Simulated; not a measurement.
## HfBrN: frozen-core PAW against all-electron methods

```
Hf Br N
1.0
     3.56090    0.00000    0.00000
     0.00000    4.11650    0.00000
     0.00000    0.00000    8.64400
Hf Br N
2 2 2
Direct
  0.00000 0.50000 0.10000
  0.50000 0.00000 0.90000
  0.50000 0.50000 0.33930
  0.00000 0.00000 0.66070
  0.50000 0.50000 0.95900
  0.00000 0.00000 0.04100
```

Atoms are numbered in the order listed.

The cell is COD entry 1532008, as deposited and not checked against the literature; nothing was relaxed.

Spin–orbit coupling is left out, though it moves levels of the heavy atoms by tenths of an eV or more.

Methods: DFT, PBE, PAW with the program's default frozen-core files, scalar-relativistic; DFT, PBE, all-electron PAW with datasets made for the crystal, scalar-relativistic; DFT, PBE, all-electron LAPW, scalar-relativistic.

For PAW: a Γ-centred 6×5×3 k mesh, Fermi–Dirac smearing of 0.01 eV, cutoff 420 eV, no spin polarisation. The crystal-made all-electron datasets (AE datasets) take a cutoff of 420 eV at this cell. LAPW targets a basis error of 1 meV/atom. The runs share mesh, smearing and spin set-up. Plane-wave (PAW) pressures include the program's estimate of the Pulay term.

Stress and pressure are positive in compression.

Levels count from the top of the valence band.

```tsv
quantity	PAW	AE datasets	LAPW
pressure (GPa)	1.76	1.78	1.78
stress xx (GPa)	1.01	1.04	1.04
stress yy (GPa)	2.88	2.90	2.91
stress zz (GPa)	1.38	1.40	1.40
force on Hf1, z (eV/Å)	?	-0.137	-0.137
force on Br3, z (eV/Å)	0.049	0.050	0.050
force on N5, z (eV/Å)	0.386	0.385	0.386
band gap (eV)	2.077	2.074	2.074
highest filled level at U (eV)	-1.297	-1.296	-1.296
lowest empty level at U (eV)	3.831	3.832	3.832
highest filled level at X (eV)	-1.278	-1.277	-1.277
lowest empty level at X (eV)	3.813	3.811	3.811
highest filled level at Γ (eV)	0.000	0.000	0.000
lowest empty level at Γ (eV)	2.077	2.074	2.074
```

Q: What belongs in the row "force on Hf1, z (eV/Å)", column "PAW"?

A: -0.142.

Timing: 3 timed runs behind this (inputs of 6 atoms) took 58 s to 3.3 min of wall time each, on 2 threads (processor not recorded). The program was a development build.
